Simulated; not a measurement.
# KNbF6 — ⁴¹K NMR of the central transition

Cell: a Materials Project structure (computed, not necessarily an observed phase), taken as it stands.

```
K Nb F
1.0
     5.26510    0.00000    0.00000
     0.00000    5.26510    0.00000
     0.00000    0.00000    9.62035
K Nb F
2 2 12
Cartesian
  2.6326 2.6326 2.4051
  2.6326 2.6326 7.2153
  0.0000 0.0000 4.8102
  0.0000 0.0000 0.0000
  0.9686 4.2965 3.4565
  4.2965 0.9686 3.4565
  4.2965 4.2965 1.3537
  0.9686 0.9686 1.3537
  1.3717 3.8934 0.0000
  3.8934 3.8934 4.8102
  1.3717 1.3717 4.8102
  3.8934 1.3717 0.0000
  0.9686 0.9686 8.2667
  0.9686 4.2965 6.1639
  4.2965 0.9686 6.1639
  4.2965 4.2965 8.2667
```

Atom numbers follow the list; atoms alike are taken as one site, whose name carries the number of the first.

Method: Kohn–Sham DFT, PBE, plane waves and PAW, scalar-relativistic, 420 eV cutoff, Γ-centred 4×4×2 k-points, Fermi–Dirac smearing 0.02 eV.

⁴¹K has I = 3/2 and Q = 73.40 mb (Pyykkö 2018); at 11.7 T its Larmor frequency is ν₀ = 12.8 MHz. Only the quadrupole interaction is simulated: positions count from each site's isotropic chemical shift, and J coupling is left out, as are shift anisotropy and dipolar coupling, which fast spinning averages.

(1) Give C_Q, η, the quadrupolar product P_Q = |C_Q|(1 + η²/3)^½, the second-order isotropic shift and the breadth of the pattern (fast magic-angle spinning) for each K site.

## Answers

(1) 

```json
{"site": "K", "first shell": "8 F at 2.58–2.99 Å", "C_Q (MHz)": "1.23", "η": "0.00", "P_Q (MHz)": "1.23", "δ_QIS (ppm)": "-233", "breadth (kHz)": "6.38"}
```

δ_QIS = −(ν_Q²/30ν₀²)[I(I+1) − 3/4](1 + η²/3) × 10⁶ ppm with ν_Q = 3|C_Q|/[2I(2I−1)]; it falls as 1/B₀² in ppm, and the breadth as 1/B₀ in kHz.

An axis of threefold or higher order runs through K, so V_zz lies along it and η is zero.

The largest force is 0.5 eV/Å, so the atoms aren't at the calculated equilibrium and relaxing them would move these values.

Cost: the run behind this (16 atoms in its input) took 23 s on one thread of Arm Neoverse V1. Launch command: `dft run input.yaml --threads 1 --pin off --max-ram 2560MiB --backend cpu --events-out ev --progress --plain --runs-dir out`. The host was shared, so the time is rough. The program was a development build.
